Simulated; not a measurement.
# MgZn2O3 (P-3m1): reference runs

Aim: a first look at MgZn2O3 with PBE, on the cell as given and on a disturbed one.

Everything below comes from runs of the program. Logs are shortened: lines on timing, memory, paths and dates and some standing lists are left out, and cuts for length are marked.

## 1. The structure

The structure is trigonal, space group P-3m1 (No. 164). The conventional cell has a = 3.053 Å, b = 3.053 Å, c = 7.452 Å, α = 90.00°, β = 90.00°, γ = 120.00°. Around Zn (site symmetry 3m) lie 6 O at 2.16 to 2.17 Å. Mg (site symmetry -3m) has 6 O at 2.13 Å as nearest neighbours. Around O (site symmetry -3m) lie 6 Zn at 2.16 Å. O (site symmetry 3m) is surrounded by 3 Mg at 2.13 Å and 3 Zn at 2.17 Å.

The cell comes from a database or a generator and needn't be the stable form of this composition.

## 2. Single point, PBE

Input file input.yaml:

```yaml
crystal:
  lattice:
    - [3.0525990062, 0.0, 0.0]
    - [-1.5262995031, 2.6436282869, 0.0]
    - [0.0, 0.0, 7.452043]
  atoms:
    - { symbol: Zn, position: [0.6666666667, 0.3333333333, 0.331584] }
    - { symbol: Zn, position: [0.3333333333, 0.6666666667, 0.668416] }
    - { symbol: Mg, position: [0.0, 0.0, 0.0] }
    - { symbol: O, position: [0.0, 0.0, 0.5] }
    - { symbol: O, position: [0.6666666667, 0.3333333333, 0.8393] }
    - { symbol: O, position: [0.3333333333, 0.6666666667, 0.1607] }
hamiltonian:
  xc: pbe
  pseudopotentials: { kind: paw }
kpoints:
  mp_grid: { grid: [10, 10, 4] }
scf:
  occupations: { method: fermi_dirac, width: 0.05 }
output:
  forces: true
  stress: true
  eigenvalues: true
```

Potentials or basis: built-in PAW.

The run is started by

```
> dft run input.yaml --threads 2 --pin off --max-ram 5120MiB --backend cpu --events-out ev --progress --plain --runs-dir out
```

The log of the run:

```text
Warning: RAYON_NUM_THREADS=2 ignored (pool sized by the plan → 2); use --threads N
Engine: dft, x86_64-unknown-linux-gnu
Pseudopotentials: kind: paw
Pseudopotential: Zn, paw, valence charge 12, recommended cutoff 420 eV (normal), Zn.paw
Pseudopotential: Mg, paw, valence charge 10, recommended cutoff 420 eV (normal), Mg.paw
Pseudopotential: O, paw, valence charge 6, recommended cutoff 420 eV (normal), O.paw
Functional definition: PBE
  parameter kappa = 0.804
  parameter beta = 0.06672455060314922
  exchange = pbe_x(kappa = kappa, mu = beta*pi^2/3)
  correlation = pbe_c(beta = beta)
Crystal: 6 atoms, lattice volume = 60.138 Å³
Basis set: ecut = 420 eV, 1189 PW (Γ), exchange–correlation on 48×48×100 points (8 copies of the dense FFT grid, shifted against one another)
Bands: 32, of which v1, the nominal top of the filled ones, is band 26 counted from 1 (25 counted from 0)
Symmetry: 12 space group operations
Space group: P-3m1 (ITA 164), of the structure as read, at distance tolerance 3.9e-5 Å
k-points: 50 of 400
Non-local potential: Zn, projectors of the file, l = 0: 2, l = 1: 2, l = 2: 3, l = 3: 1
Non-local potential: Mg, projectors of the file, l = 0: 3, l = 1: 2, l = 2: 1
Non-local potential: O, projectors of the file, l = 0: 2, l = 1: 2, l = 2: 1
PAW form: soft (Blöchl's): semilocal exchange-correlation on the pseudo side does not see the compensation charge
PAW one-centre angular grid: Zn, 590 points (default); XC on 64 Gauss nodes
PAW one-centre angular grid: Mg, 110 points (default); XC on 64 Gauss nodes
PAW one-centre angular grid: O, 110 points (default); XC on 64 Gauss nodes
Initial density: superposition of atomic densities (neutral atoms: chi_scale 0, normalization atom), corrected by the library's trained network
Initial wavefunctions: pseudopotential atomic-orbital guess
Functional: x = pbe(κ = 0.804, μ = 0.2195149727645171), c = pbe(β = 0.06672455060314922)
SCF iter   1: F=—  HF=-10267.235008 eV  |F-HF|=—  |Δ(HF+E_count)|=         —  Δρ=1.64e-3  dr2=4.07e-3  ethr=1.77e-3  ⟨swp⟩=5.9  Hψ=7137  notcnv=0
preconditioner: auto → Resta (q_TF=auto, 2.663 Å⁻¹)  ε∞=6.3  [insulator: Δε(μ)=1.701 eV  Ē_g=13.763 eV  σ=0.050 eV  W_gap=1.00  n_scr=24 (ndim 8)  ℏωp=31.8 eV  f_vac=0.000  D(μ)=0.00/eV (n_scr^D=0)  ε∞_Penn≈6.3]
SCF iter   2: F=—  HF=-10267.234642 eV  |F-HF|=—  |Δ(HF+E_count)|=   3.66e-4  Δρ=8.08e-4  dr2=1.76e-3  ethr=7.83e-6  ⟨swp⟩=1.4  Hψ=2049  notcnv=0  defer=4
SCF iter   3: F=—  HF=-10267.234425 eV  |F-HF|=—  |Δ(HF+E_count)|=   2.16e-4  Δρ=4.89e-4  dr2=1.79e-4  ethr=3.39e-6  ⟨swp⟩=2.3  Hψ=2142  notcnv=0
automatic band count: iteration 3 solves 31 bands in place of 32: the levels show a gap, and the empty bands left out lie too high to hold charge; the band table lists the bands solved (type scf.n_extra_bands for more)
SCF iter   4: F=—  HF=-10267.234346 eV  |F-HF|=—  |Δ(HF+E_count)|=   7.96e-5  Δρ=2.11e-4  dr2=3.15e-5  ethr=3.44e-7  ⟨swp⟩=2.0  Hψ=2463  notcnv=0
SCF iter   5: F=—  HF=-10267.234317 eV  |F-HF|=—  |Δ(HF+E_count)|=   2.89e-5  Δρ=7.88e-5  dr2=3.67e-6  ethr=6.06e-8  ⟨swp⟩=2.0  Hψ=2463  notcnv=0
SCF iter   6: F=—  HF=-10267.234317 eV  |F-HF|=—  |Δ(HF+E_count)|=   3.00e-7  Δρ=2.18e-5  dr2=3.53e-7  ethr=7.06e-9  ⟨swp⟩=2.6  Hψ=2661  notcnv=0
SCF iter   7: F=-10267.234317 eV  HF=-10267.234317 eV  |F-HF|=1.20e-9  |Δ(HF+E_count)|=   3.56e-8  Δρ=4.38e-6  dr2=1.37e-8  ethr=1.92e-10  ⟨swp⟩=6.8  Hψ=6293  notcnv=0
SCF 1 converged in 7 iterations: F = -10267.234317 eV  dr2 = 1.37e-8
SCF converged after 7 iterations
Free energy (F): -10267.234317 eV
Harris-Foulkes:  -10267.234317 eV  (|F-HF|=1.20e-9)
Internal energy: -10267.234317 eV  (E = F + TS)
E sigma→0 (E₀):  -10267.234317 eV
Fermi energy:    9.813592 eV
--- Per-component energies (eV) ---
  E_band       = -159.084719
  E_kinetic    = 865.827852
  E_local      = -5122.943487  (includes V_loc(G=0)·N_el)
  E_nonlocal   = 1481.851681
  E_hartree    = 1995.196119
  E_xc         = -524.269540
  E_vxc        = -423.680841  (∫ρ·V_xc dr)
  E_paw        = -4435.126401  (= ΣΔE_a)
  E_vpaw       = -950.537009  (= ΣTr[D̂ρ^β])
  E_aug_tail   = 0.006529  (compensation charges beyond the density's cutoff)
  E_ewald      = -4527.777070
  E_smearing   = -0.000000  (= −TS)
  E_closure    = -0.000000  (closes the sum)
  Σ components = -10267.234317   (vs F -10267.234317, Δ=0.00e0)
--- Forces (eV/Å), atoms counted from 1 ---
  atom   1  Zn    -0.00000000     0.00000000    -0.02032759
  atom   2  Zn     0.00000000     0.00000000     0.02032759
  atom   3  Mg    -0.00000000     0.00000000     0.00000000
  atom   4  O      0.00000000    -0.00000000     0.00000000
  atom   5  O     -0.00000000     0.00000000     0.00299750
  atom   6  O     -0.00000000    -0.00000000    -0.00299750
  max |Σ_I F_I| component: 1.89e-17 eV/Å
--- Stress (GPa, compression-positive) ---
       -0.752282       0.000000      -0.000000
        0.000000      -0.752282       0.000000
       -0.000000       0.000000      -0.825987
  P = ⅓ Tr σ = -0.7769 GPa (-7.769 kbar)
--- Band table (eV; the first three rows and the last of 50) ---
  k-point 0: bands = ["-64.2087", "-30.9784", "-30.9423", "-30.9423", "-9.0284", "-8.1895", "-8.0372", "2.8148", "3.6020", "3.6676", "3.6676", "4.1347", "4.1347", "4.4006", "4.4006", "4.5670", "4.5670", "5.1287", "5.4712", "7.9958", "7.9958", "8.0098", "8.0618", "8.0618", "8.8856", "8.8856", "10.6037", "14.3061", "14.4940", "19.2038", "20.0997"]
  k-point 1: bands = ["-64.2087", "-30.9784", "-30.9423", "-30.9423", "-8.9600", "-8.4420", "-7.8469", "2.5654", "3.6617", "3.6617", "3.8750", "4.1425", "4.1425", "4.4029", "4.4029", "4.5661", "4.5661", "5.1798", "5.6759", "7.4249", "7.8349", "7.8349", "8.2625", "8.2625", "8.8437", "8.8437", "11.1960", "13.6029", "14.8337", "19.0780", "20.7159"]
  k-point 2: bands = ["-64.2087", "-30.9784", "-30.9423", "-30.9423", "-8.8203", "-8.6718", "-7.7508", "2.3974", "3.6559", "3.6559", "4.0467", "4.1500", "4.1500", "4.4053", "4.4053", "4.5651", "4.5651", "5.2108", "6.3397", "6.4985", "7.7618", "7.7618", "8.3895", "8.3895", "8.7866", "8.7866", "11.9675", "12.8736", "14.9434", "19.0188", "21.7329"]
  k-point 49: bands = ["-64.2042", "-30.9800", "-30.9707", "-30.9678", "-7.7635", "-7.5862", "-7.5194", "3.0719", "3.3527", "3.5719", "3.7009", "3.7426", "3.9983", "4.1843", "4.4250", "4.4754", "4.7038", "5.1864", "5.2201", "5.7310", "5.9216", "6.4457", "6.9713", "7.3943", "7.6909", "8.1527", "15.8905", "16.1984", "17.4567", "17.8591", "18.7367"]
```

Wall time 1.5 s (2 threads of AMD EPYC 9B14 (Zen 4), shared host); peak memory 0.45 GiB.

What came out:

```
Free energy            : -10267.2343 eV
Pressure               : -0.8 GPa
Largest force          : 0.020 eV/Å
Band gap on the k mesh : 1.72 eV, direct
```

Forces in eV/Å, atoms in the order of the input:
```
Zn   0.000  0.000 -0.020
Zn   0.000  0.000  0.020
Mg   0.000  0.000  0.000
O    0.000  0.000  0.000
O    0.000  0.000  0.003
O    0.000  0.000 -0.003
```

Caveat: the pressure holds a Pulay correction of +0.7 GPa for the finite cutoff. Expect the measured gap to be larger: semilocal functionals such as PBE lack the derivative discontinuity.

## 3. Single point, PBE (atoms moved at random, drawn with an rms of 0.05 Å)

Input file input.yaml:

```yaml
crystal:
  lattice:
    - [3.0525990062, 0.0, 0.0]
    - [-1.5262995031, 2.6436282869, 0.0]
    - [0.0, 0.0, 7.452043]
  atoms:
    - { symbol: Zn, position: [0.674312, 0.336162, 0.336788] }
    - { symbol: Zn, position: [0.331009, 0.665739, 0.672135] }
    - { symbol: Mg, position: [-0.002821, -0.016343, -0.00422] }
    - { symbol: O, position: [0.023119, 0.027084, 0.50267] }
    - { symbol: O, position: [0.669838, 0.334256, 0.830579] }
    - { symbol: O, position: [0.335148, 0.674503, 0.16527] }
hamiltonian:
  xc: pbe
  pseudopotentials: { kind: paw }
kpoints:
  mp_grid: { grid: [10, 10, 4] }
scf:
  occupations: { method: fermi_dirac, width: 0.05 }
output:
  forces: true
  stress: true
  eigenvalues: true
  write_density: true
  write_potential: true
  elf: true
  volumetric_format: npy
```

Potentials or basis: built-in PAW.

The run is started by

```
> dft run input.yaml --threads 2 --pin off --max-ram 5120MiB --backend cpu --events-out ev --progress --plain --runs-dir out
```

Run time: 12 s. Hardware: 2 threads of AMD EPYC 9B14 (Zen 4), shared host; peak memory 0.62 GiB.

It converged, with:

| Quantity | Value |
| --- | --- |
| Free energy | -10267.1624 eV |
| Pressure | -0.1 GPa |
| Largest force | 0.817 eV/Å |
| Band gap on the k mesh | 1.66 eV, direct |

Forces in eV/Å, atoms in the order of the input:
```
Zn  -0.015  0.050 -0.199
Zn   0.058  0.086 -0.593
Mg  -0.067  0.220  0.605
O   -0.032 -0.144 -0.021
O   -0.016 -0.098  0.811
O    0.071 -0.114 -0.603
```

Stress tensor (GPa, compression positive):
```
 0.24 -0.01  0.07
-0.01  0.21  0.04
 0.07  0.04 -0.61
```

Levels at points of the mesh, in eV from the valence-band top:
```tsv
k point	band 24	band 25	band 26	band 27	band 28	band 29
(0.00, 0.00, 0.00)	-0.73	-0.02	0.00	1.66	5.21	5.54
(0.00, 0.00, -0.50)	-0.56	-0.09	-0.07	3.09	3.78	5.91
(0.00, -0.50, 0.00)	-1.23	-0.72	-0.29	5.21	6.93	7.12
(0.00, -0.50, -0.50)	-1.51	-0.17	-0.16	5.65	5.93	7.10
(-0.50, 0.00, 0.00)	-1.20	-0.71	-0.30	5.19	6.93	7.11
(-0.50, 0.00, -0.50)	-1.47	-0.17	-0.16	5.64	5.94	7.09
(-0.50, -0.50, 0.00)	-1.19	-0.73	-0.29	5.20	6.92	7.10
(-0.50, -0.50, -0.50)	-1.47	-0.18	-0.15	5.65	5.93	7.10
```

Caveat: the pressure holds a Pulay correction of +0.8 GPa for the finite cutoff.
